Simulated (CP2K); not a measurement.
RuN:

```
Ru N
1.0
     3.22743    0.00000    0.00000
     1.61371    2.79504    0.00000
     1.61371    0.93168    2.63518
Ru N
1 1
Direct
  0.00000 0.00000 0.00000
  0.25000 0.25000 0.25000
```

The cell comes from a database or a generator and needn't be the stable form of this composition.

Base run:

| Property | Result |
| --- | --- |
| Program | CP2K 2026.2 |
| Functional | PBE |
| Potentials or basis | POTENTIAL_UZH Ru GTH-PBE-q16, N GTH-PBE-q5; TZVP-MOLOPT-PBE-GTH basis |
| Density cutoff | 6123 eV |
| k mesh | 10 × 10 × 10 |
| Occupations | gaussian, width 0.05 eV |
| Spin | no spin polarisation |

Its results: band gap on the k mesh none (metal or under the smearing width); pressure -0.1 GPa.

Q: The run is repeated on the same cell with these changes: functional from PBE to PBEsol. What comes out?

A: Band gap on the k mesh none (metal or under the smearing width); pressure -7.8 GPa.

PBEsol binds more tightly than PBE, so the same cell stands under less pressure.

Caveats: the basis of atomic orbitals isn't converged, which shifts pressures, moduli and gaps; the potentials were made for another functional, which shifts forces and pressure (some runs).

Wall-clock times with 2 atoms in the input: PBEsol single point, 81 s; PBE single point, 81 s. They ran on one thread of Arm Neoverse V2. Launch command: `OMP_NUM_THREADS=1 cp2k.psmp -i run_scf.inp -o run_scf.out`. This isn't a like-for-like benchmark. The hosts were shared, so the times are rough.
